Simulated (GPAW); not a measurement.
Write an ASE script for GPAW 26.7.0 that does the following.

```yaml
Task: single point
Functional: PBE
Potentials_or_basis: GPAW PAW data sets (gpaw-data 1.2.1)
Cutoff: 600 eV
Basis: pw
k_mesh: 9 × 9 × 8
Occupations: fermi-dirac, width 0.05 eV
Spin: no spin polarisation
Maxiter: 150
```

The system is TiS.

```xyz
2
Lattice="3.2672 0.0000 0.0000 -1.6336 2.8295 0.0000 0.0000 0.0000 3.2171" Properties=species:S:1:pos:R:3 pbc="T T T"
Ti    1.6336    0.9432    0.0000
S     0.0000    0.0000    1.6085
```

The cell comes from a database or a generator and needn't be the stable form of this composition.

The input as run:

run.py

```python
from ase import Atoms
from ase.dft.bandgap import bandgap
from ase.io import write
from ase.units import Bohr, GPa
from gpaw import GPAW, PW
from gpaw.elf import elf_from_dft_calculation

atoms = Atoms(['Ti', 'S'],
              cell=[[3.2671707815, 0.0, 0.0],
                    [-1.6335853908, 2.8294528953, 0.0],
                    [0.0, 0.0, 3.21706211]],
              scaled_positions=[[0.6666666667, 0.3333333333, 0.0],
                                [0.0, 0.0, 0.5]],
              pbc=True)

calc = GPAW(mode=PW(600),
            xc='PBE',
            kpts={'size': (9, 9, 8), 'gamma': True},
            occupations={'name': 'fermi-dirac', 'width': 0.05},
            nbands=19,
            convergence={'density': 1e-05, 'energy': 1e-05},
            maxiter=150,
            txt='gpaw.txt')
atoms.calc = calc
energy = atoms.get_potential_energy()
forces = atoms.get_forces()
stress = atoms.get_stress()
calc.write('gs.gpw')
write('result.traj', atoms)
print(f'Energy: {energy:.6f} eV')
print('Forces (eV/A):')
print(forces.round(4))
print('Stress (GPa):', (stress / GPa).round(3))
print('Fermi level:', round(calc.get_fermi_level(), 4), 'eV')
print(f'Gap: {bandgap(calc)[0]:.4f} eV, direct: {bandgap(calc, direct=True)[0]:.4f} eV')

# fields on the real-space grid
write('density.cube', atoms, data=calc.get_pseudo_density() * Bohr**3)
write('potential.cube', atoms, data=calc.get_electrostatic_potential())
write('elf.cube', atoms, data=elf_from_dft_calculation(calc).data)
```

Potentials or basis: GPAW PAW data sets (gpaw-data 1.2.1), pw.

The run is started by

```console
$ OMP_NUM_THREADS=1 python run.py
```

It gave:

| Property | Result |
| --- | --- |
| Pressure | 0.2 GPa |
| Band gap on the k mesh | none (metal or under the smearing width) |

Wall time 11 s on 1 thread of Intel(R) Xeon(R) Platinum 8488C (Sapphire Rapids), on a shared host, peak memory 0.16 GiB.
